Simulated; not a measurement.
**SnS: equation of state with PBE**

SnS:

```xyz
4
Lattice="2.0740 -5.7400 0.0000 2.0740 5.7400 0.0000 0.0000 0.0000 4.1770" Properties=species:S:1:pos:R:3 pbc="T T T"
Sn    2.0740    4.3624    3.1327
Sn    2.0740   -4.3624    1.0442
S     2.0740    1.7335    3.1327
S     2.0740   -1.7335    1.0442
```

Measurements of this composition are mostly on another form, of space group No. 62.

- Program: an electronic-structure code
- Task: equation of state
- Functional: PBE
- Potentials or basis: built-in PAW
- Cutoff: 420 eV
- Density cutoff: 1680 eV
- k mesh: 7 × 7 × 7
- Occupations: fermi-dirac, width 0.05 eV
- Spin: no spin polarisation

* Equilibrium volume: 24.24 Å³/atom
* Bulk modulus at fixed shape and positions: 57 GPa
* Pressure derivative of the bulk modulus: 4.3

Energy against volume, from the lowest point:
| volume (Å³/atom) | energy (meV/atom) |
| --- | --- |
| 23.371 | 5.84 |
| 23.869 | 0.95 |
| 24.366 | 0.00 |
| 24.863 | 2.59 |
| 25.360 | 8.34 |
| 25.858 | 16.94 |
| 26.355 | 28.09 |

All runs of the series together: 40 s on 2 threads of Arm Neoverse V1, with other jobs on the host.

Caveat: the cell was scaled at fixed shape and fractional positions, which overstates the stiffness of a crystal with free parameters, most of all of layers and chains; the cell was measured hot, at 905 K.
